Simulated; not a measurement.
# LaRuSi

The computed numbers are results of PBE with spin–orbit coupling (two-component spinors) in a plane-wave PAW code at 420 eV, 8×8×4 k-mesh, Gaussian smearing of 0.05 eV. The datasets are the program's generated set soft_2.

```
La Si Ru
1.0
     4.25291    0.00000    0.00000
     0.00000    4.25291    0.00000
     0.00000    0.00000    7.17964
La Si Ru
2 2 2
Direct
  0.50000 0.00000 0.68379
  0.00000 0.50000 0.31621
  0.50000 0.00000 0.16551
  0.00000 0.50000 0.83449
  0.00000 0.00000 0.00000
  0.50000 0.50000 0.00000
```

The chain of runs began from a cell as deposited in COD, expanded in volume.

Problem. Which orbitals carry the states at the Fermi level, and how many states are there?

Solution. Within 0.1 eV of it: La 5d 54 %, Ru 4d 22 %, Si 3p 12 % (shares among the projected shells). The density of states at the Fermi level is about 4.9 states/eV per cell, averaged over 0.3 eV.

Density of states (tetrahedra, averaged over 0.4 eV; states/eV per cell of 6 atoms; energy in eV from the Fermi level):

```
E (eV)   DOS
 -4.85   1.3
 -4.45   3.2
 -4.05   3.8
 -3.65   5.3
 -3.25   7.5
 -2.85   6.1
 -2.45   5.6
 -2.05   5.5
 -1.65   5.6
 -1.25   7.9
 -0.85   5.9
 -0.45   3.9
 -0.05   5.0
  0.35   2.3
  0.75   5.8
  1.15   5.1
  1.55   7.5
  1.95  13.2
  2.35  37.4
  2.75  20.1
  3.15   4.4
  3.55   3.8
  3.95   6.1
```

Run time: the run behind this (6 atoms in its input, 3 SCF iterations) took 5.4 min on 4 threads of Arm Neoverse V1, with a peak memory of 2.5 GiB. Command: `dft run input.yaml --threads 4 --pin off --max-ram 8192MiB --backend cpu --events-out ev --progress --plain --runs-dir out`. The host was shared, so the time is rough. The program was a development build.
